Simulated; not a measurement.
An input for CaMgAsO4F

```yaml
crystal:
  lattice:
    - [3.344, -4.472, 0.0]
    - [3.344, 4.472, 0.0]
    - [-2.7699264348, 0.0, 6.4771598357]
  atoms:
    - { symbol: Ca, position: [0.3361094009, 0.6710231308, 0.7509669013] }
    - { symbol: Ca, position: [0.6710231308, 0.3361094009, 0.2509669013] }
    - { symbol: Mg, position: [1.0035650941, 0.0035607631, 0.5009739929] }
    - { symbol: Mg, position: [0.0035607631, 1.0035650941, 0.0009739929] }
    - { symbol: As, position: [0.6823536025, 0.3247774816, 0.7509770521] }
    - { symbol: As, position: [0.3247774816, 0.6823536025, 0.2509770521] }
    - { symbol: O, position: [0.7444910242, 0.6198455466, 0.9244650769] }
    - { symbol: O, position: [0.6198455466, 0.7444910242, 0.4244650769] }
    - { symbol: O, position: [0.1047087641, 0.67496005, 0.380845924] }
    - { symbol: O, position: [0.67496005, 0.1047087641, 0.880845924] }
    - { symbol: O, position: [0.9024248271, 0.3321719835, 0.6211105577] }
    - { symbol: O, position: [0.3321719835, 0.9024248271, 0.1211105577] }
    - { symbol: O, position: [0.3872794387, 0.2626127678, 0.577487235] }
    - { symbol: O, position: [0.2626127678, 0.3872794387, 0.077487235] }
    - { symbol: F, position: [0.0855699344, 0.9215461908, 0.7509732601] }
    - { symbol: F, position: [0.9215461908, 0.0855699344, 0.2509732601] }
kpoints:
  mp_grid: { grid: [4, 4, 4] }
scf:
  occupations: { method: fermi_dirac, width: 0.3 }
  n_extra_bands: 0
  max_iter: 60
hamiltonian:
  xc: r2scan
  pseudopotentials: { kind: paw }
output:
  forces: true
  stress: true
  populations: true
  efg:
    quadrupole_moments_barn: { Ca: -0.0408, Mg: 0.1994, As: 0.311, O: -0.02558 }
    contact_densities: true
```

```sh
dft run input.yaml --threads 4 --pin off --max-ram 8192MiB --backend cpu --events-out ev --progress --plain --runs-dir out
```

Question: What happens when this input is run?

Answer: The program refused the input. The input holds no extra empty bands under a smearing of 0.3 eV. The program says:

```
Error: inconsistent input (scf.n_extra_bands, scf.occupations.method): n_bands = 66 leaves no empty band above the 66 bands per channel that the deck's 132 electrons occupy, and the occupations search for the Fermi level (a smearing at a finite width, or tetrahedra): a level found among occupied bands alone can fill a metal as an insulator; raise scf.n_extra_bands until at least 67 bands are solved (omitted, it auto-derives to 87) (see scf.n_extra_bands in the input reference)
```

Against a sound input the change was `scf.n_extra_bands`: not typed → 0; `scf.occupations`: {method: fermi_dirac, width: 0.02} → {method: fermi_dirac, width: 0.3}; `scf.max_iter`: not typed → 60.

With the sound settings the run converges and gives V_zz (10²¹ V/m²) Ca 4.81 (η 0.25), Mg -1.38 (η 0.52), As 1.38 (η 0.88), O7 12.20 (η 0.02), O9 12.39 (η 0.04), F -3.56 (η 0.57); a site carries the number of its first atom in the input. These hold for the positions as typed, which a relaxation reached.
